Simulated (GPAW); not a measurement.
Write an ASE script for GPAW 26.7.0 that does the following.

* Task: relaxation of cell and atoms
* Functional: PBEsol
* Potentials or basis: PAW data sets generated in the run's folder for this functional
* Cutoff: 600 eV
* Basis: pw
* k mesh: 10 × 10 × 8
* Occupations: fermi-dirac, width 0.05 eV
* Spin: no spin polarisation
* Target pressure: 20 GPa
* Maxiter: 150
* Optimizer: BFGS
* Fmax: 0.02 eV/Å
* Max steps: 60
* Target pressure: 20 GPa
* Convergence: density=1e-05 forces=0.0001

Crystal: MoP.

```
CELL_PARAMETERS angstrom
3.22300 0.00000 0.00000
-1.61150 2.79120 0.00000
0.00000 0.00000 3.19100
ATOMIC_POSITIONS crystal
Mo 0.00000 0.00000 0.00000
P 0.33333 0.66667 0.50000
```

The input as run:

run.py

```python
from ase import Atoms
from ase.filters import FrechetCellFilter
from ase.io import write
from ase.optimize import BFGS
from ase.units import GPa
from gpaw import GPAW, PW, setup_paths

setup_paths.insert(0, '.')

atoms = Atoms(['Mo', 'P'],
              cell=[[3.223, 0.0, 0.0],
                    [-1.6115, 2.7911998764, 0.0],
                    [0.0, 0.0, 3.191]],
              scaled_positions=[[0.0, 0.0, 0.0],
                                [0.3333333333, 0.6666666667, 0.5]],
              pbc=True)

calc = GPAW(mode=PW(600),
            xc='PBEsol',
            kpts={'size': (10, 10, 8), 'gamma': True},
            occupations={'name': 'fermi-dirac', 'width': 0.05},
            nbands=20,
            convergence={'density': 1e-05, 'forces': 0.0001},
            maxiter=150,
            txt='gpaw.txt')
atoms.calc = calc
opt = BFGS(FrechetCellFilter(atoms, scalar_pressure=20 * GPa), trajectory='relax.traj', logfile='-')
done = opt.run(fmax=0.02, steps=60)
calc.write('gs.gpw')
write('result.traj', atoms)
print('Converged:', done)
print('Cell:', atoms.cell.cellpar().round(4))
print('Volume:', round(atoms.get_volume(), 4))
print(atoms.get_scaled_positions().round(5))
```

Potentials or basis: PAW data sets generated in the run's folder for this functional, pw.

Launch:

```sh
$ gpaw-setup -f PBEsol Mo P
$ OMP_NUM_THREADS=1 python run.py
```

Results of the run:

```yaml
Relaxed_volume: 13.14 Å³/atom
Relaxed_cell: a = 3.115 Å, b = 3.115 Å, c = 3.129 Å, α = 90.00°, β = 90.00°, γ = 120.00°
Space_group_after_relaxing_to_0.05_Å: P-6m2 (No. 187)
Energy_change_on_relaxing_the_enthalpy_is_what_falls: +56.4 meV/atom
Ionic_steps: 7
Pressure_after_relaxing: 19.9 GPa
Band_gap_on_the_k_mesh: none (metal or under the smearing width)
```

Caveat: the real-space grid changes only in steps as the cell moves.

Run time: 2.6 min on 1 thread of Arm Neoverse V1, on a shared host, peak memory 0.25 GiB.
